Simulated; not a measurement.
The system is LuAl3.

```
Lu Al
1.0
     4.16854    0.00000    0.00000
     0.00000    4.16854    0.00000
     0.00000    0.00000    4.16854
Lu Al
1 3
Direct
  0.00000 0.00000 0.00000
  0.50000 0.00000 0.50000
  0.50000 0.50000 0.00000
  0.00000 0.50000 0.50000
```

The cell comes from a database or a generator and needn't be the stable form of this composition.

- Program: an electronic-structure code
- Task: single point
- Functional: PBEsol
- Potentials or basis: all-electron LAPW, scalar-relativistic
- Cutoff: 186 eV (chosen from the basis error)
- Basis error allowed: 0.001 eV/atom
- k mesh: 7 × 7 × 7
- Occupations: fermi-dirac, width 0.05 eV
- Spin: no spin polarisation

On this cell: pressure -1.5 GPa; largest force zero by symmetry; band gap on the k mesh none (metal or under the smearing width).

The same run follows on a disturbed copy (atoms moved at random, drawn with an rms of 0.05 Å):

```xyz
4
Lattice="4.1685 0.0000 0.0000 0.0000 4.1685 0.0000 0.0000 0.0000 4.1685" Properties=species:S:1:pos:R:3 pbc="T T T"
Lu   -0.0338    0.0315   -0.0160
Al    2.0604   -0.0243    2.0877
Al    2.0921    2.1035   -0.0406
Al   -0.0186    2.1455    2.1023
```

Problem. What changes?

Solution. The energy (extrapolated to zero smearing) moves by +5.8 meV/atom; pressure -1.4 GPa; largest force 0.367 eV/Å; band gap on the k mesh none (metal or under the smearing width).

Forces in eV/Å, atoms in the order of the input:
```
Lu   0.259  0.038  0.236
Al  -0.036  0.229 -0.154
Al  -0.241  0.001  0.166
Al   0.018 -0.269 -0.248
```

Stress tensor (GPa, compression positive):
```
-1.37 -0.02 -0.03
-0.02 -1.32 -0.04
-0.03 -0.04 -1.41
```

Run times: of two timed runs behind this (PBEsol single point; inputs of 4 atoms), the shorter took 7.2 s of wall time and the longer 99 s, on 2 threads of Arm Neoverse V2. Launch command: `dft run input.yaml --threads 2 --pin off --max-ram 8192MiB --backend cpu --events-out ev --progress --plain --runs-dir out`. The hosts were shared, so the times are rough. The program was a development build.
